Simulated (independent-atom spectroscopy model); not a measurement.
**Cs₂Pt₃S₄: electron backscattering and penetration**

Material: Cs₂Pt₃S₄, density 6.893 g/cm³ (from a cell in the Crystallography Open Database). Monte Carlo simulation with 6000 electron tracks, free-atom Dirac elastic cross sections and the Joy-Luo stopping power; no straggling, secondaries or channelling.

Beam tilt 45° from the normal.

```tsv
beam (keV)	backscatter coefficient	mean exit energy / beam energy	depth holding 99 % of tracks (nm)	median deposition depth (nm)	radius holding 90 % of exits (nm)
2	0.46	0.72	48	11	24
10	0.51	0.77	450	120	260
30	0.54	0.79	2500	680	1400
```

Run: 1.3 s of CPU time on 1 thread of Intel(R) Xeon(R) Processor @ 2.60GHz (shared host), peak memory 0.87 GiB.
